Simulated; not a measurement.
# MgF2 with oxygen replacing F, one structure, two calculations

Cell: a supercell of MgF2 (rutile type, P4_2/mnm) built from an entry of the Crystallography Open Database (COD), with the ions relaxed around the defect (PBE).

```cif
data_Mg12OF23
_symmetry_space_group_name_H-M 'Pmm2'
_symmetry_Int_Tables_number 25
_cell_length_a 6.5407
_cell_length_b 9.1560
_cell_length_c 6.5407
_cell_angle_alpha 90.000
_cell_angle_beta 90.000
_cell_angle_gamma 90.000
loop_
_atom_site_label
_atom_site_type_symbol
_atom_site_symmetry_multiplicity
_atom_site_Wyckoff_symbol
_atom_site_fract_x
_atom_site_fract_y
_atom_site_fract_z
Mg1 Mg 1 a 0.0000 0.0000 0.0179
Mg2 Mg 2 g 0.0000 0.3319 0.9965
Mg4 Mg 1 c 0.5000 0.0000 0.4988
Mg5 Mg 2 h 0.5000 0.3333 0.5032
Mg7 Mg 2 g 0.0000 0.1574 0.4912
Mg8 Mg 1 b 0.0000 0.5000 0.4979
Mg10 Mg 2 h 0.5000 0.1667 0.9992
Mg11 Mg 1 d 0.5000 0.5000 0.0030
O O 1 a 0.0000 0.0000 0.3038
F14 F 2 g 0.0000 0.3373 0.2990
F16 F 1 c 0.5000 0.0000 0.8031
F17 F 2 h 0.5000 0.3374 0.8053
F19 F 4 i 0.3069 0.1704 0.5086
F20 F 2 f 0.3037 0.5000 0.5001
F22 F 4 i 0.7982 0.1727 0.9910
F23 F 2 f 0.8028 0.5000 0.9973
F25 F 1 a 0.0000 0.0000 0.7134
F26 F 2 g 0.0000 0.3339 0.6925
F28 F 1 c 0.5000 0.0000 0.1962
F29 F 2 h 0.5000 0.3342 0.1994
```

One atom of each set is listed; the run and its k-mesh use a cell of 36 atoms with edges of 6.54, 6.54, 9.16 Å.

First run. All values are calculated (DFT, PBE, plane waves and PAW, scalar-relativistic, 420 eV cutoff, Γ-centred 3×3×2 k-points, Fermi–Dirac smearing 0.01 eV, cell charge -1), not measured.

```json
{"site": "Mg1", "V_zz (10²¹ V/m²)": "-3.78", "η": "0.23"}
{"site": "Mg7", "V_zz (10²¹ V/m²)": "-2.44", "η": "0.33"}
{"site": "Mg10", "V_zz (10²¹ V/m²)": "1.07", "η": "0.71"}
{"site": "Mg11", "V_zz (10²¹ V/m²)": "0.60", "η": "0.71"}
{"site": "O", "V_zz (10²¹ V/m²)": "-1.43", "η": "0.10"}
{"site": "F14", "V_zz (10²¹ V/m²)": "-4.40", "η": "0.55"}
{"site": "F16", "V_zz (10²¹ V/m²)": "-5.15", "η": "0.33"}
{"site": "F19", "V_zz (10²¹ V/m²)": "-4.66", "η": "0.17"}
{"site": "F20", "V_zz (10²¹ V/m²)": "-4.73", "η": "0.37"}
{"site": "F23", "V_zz (10²¹ V/m²)": "-4.87", "η": "0.40"}
{"site": "F25", "V_zz (10²¹ V/m²)": "-4.30", "η": "0.44"}
{"site": "F26", "V_zz (10²¹ V/m²)": "-4.85", "η": "0.34"}
{"site": "F28", "V_zz (10²¹ V/m²)": "-5.54", "η": "0.27"}
{"site": "F29", "V_zz (10²¹ V/m²)": "-4.96", "η": "0.31"}
```

Second run. The same atoms and settings, except that the functional is r2SCAN and the cutoff is 500 eV.

Q: Given the first result, estimate the second.

A: 

| site | V_zz | η | change of V_zz |
| --- | --- | --- | --- |
| Mg1 | -3.95 | 0.21 | -0.17 |
| Mg7 | -2.57 | 0.31 | -0.13 |
| Mg10 | 1.05 | 0.78 | -0.02 |
| Mg11 | 0.58 | 0.72 | -0.02 |
| O | -1.10 | 0.41 | +0.33 |
| F14 | -4.20 | 0.53 | +0.20 |
| F16 | -4.99 | 0.29 | +0.16 |
| F19 | -4.50 | 0.15 | +0.16 |
| F20 | -4.57 | 0.34 | +0.16 |
| F23 | -4.71 | 0.37 | +0.16 |
| F25 | -4.11 | 0.38 | +0.19 |
| F26 | -4.69 | 0.30 | +0.16 |
| F28 | -5.42 | 0.23 | +0.12 |
| F29 | -4.80 | 0.27 | +0.16 |

The largest change of V_zz is on O, from -1.43 to -1.10. In per cent, |V_zz| changes by -3 to +5 on Mg, -23 on O, -4 to -2 on F (all sites that start above 0.5). Where |V_zz| stays above 0.1, η moves most on O, from 0.10 to 0.41. The table leaves out 6 of the 20 sites, with |V_zz| up to 5.26; their tensors move by 0.18 at most along any direction. The statements above cover all sites.

The defect repeats with the cell of 36 atoms, so it feels its images: sites between two images don't show the values beside a lone defect, and zeros or small values of η there can come from the images' arrangement. F and Mg carry a gradient in the pure host already, so the values there aren't the defect's effect alone. The relaxation keeps the site symmetry mm2 of the start, so the impurity can move only along its axis; a start off the site could end lower. A uniform background compensates the cell's charge.

Timing: of two timed runs behind this (inputs of 36 atoms), the shorter took 2.7 min of wall time and the longer 3.8 min, on one thread of Arm Neoverse V2. Launch command: `dft run input.yaml --threads 1 --pin off --max-ram 3072MiB --backend cpu --events-out ev --progress --plain --runs-dir out`. The machines were shared with other jobs. The program was a development build.
